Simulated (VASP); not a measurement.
Runs of VASP 6.6.1 on WS2. The cell holds a slab with vacuum, 3 atoms: a = 3.180 Å, b = 3.180 Å, c = 21.125 Å, α = 90.00°, β = 90.00°, γ = 120.00°. 

```tsv
task	level	potentials or basis	spin	cell	cutoff (eV)	dipole correction	gap on the mesh (eV)	largest force (eV/Å)
relaxation of cell and atoms	PBE+D3(BJ)	VASP PAW PBE potentials, release 64 (S, W_sv)	off	relaxed	600	-	1.92	-
band structure	r2SCAN	VASP PAW PBE potentials, release 64 (S, W_sv)	off	P-6m2, 60.88 Å³/atom	520	yes	2.05	(b)
band structure	PBE+D3(BJ)	VASP PAW PBE potentials, release 64 (S, W_sv)	off	P-6m2, 60.88 Å³/atom	520	yes	1.92	-
band structure	PBE+D3(BJ)	VASP PAW PBE potentials, release 64 (S, W_sv)	SOC, no magnetisation	P-6m2, 60.88 Å³/atom	520	yes	-	(a)
band structure	LDA	VASP PAW LDA potentials, release 64 (S, W_sv)	off	P-6m2, 60.88 Å³/atom	520	yes	1.91	0.52
```

Alike in all rows: k mesh 12 × 12 × 1; smearing gaussian 0.03 eV.

Q: Fill in the values left out.

A: (a) 0.03; (b) 0.18.

Caveats: spin-orbit coupling is left out, which moves the levels of the heavy elements (some runs); the PAW data sets were made with another functional, which shifts forces and pressure a little (some runs).

A k mesh can miss the band edges, and rows without SOC leave out spin-orbit coupling on W.

Wall-clock times with 3 atoms in the input: LDA band structure, 59 s; PBE+D3(BJ) band structure, 86 s; PBE+D3(BJ) cell relaxation, 93 s; r2SCAN band structure, 5 min; PBE+D3(BJ) band structure with spin-orbit coupling, 9.6 min. They ran on 2 MPI ranks of Intel Xeon 6975P-C (Granite Rapids). The times give a sense of scale, and aren't a controlled comparison. The hosts were shared with other jobs.
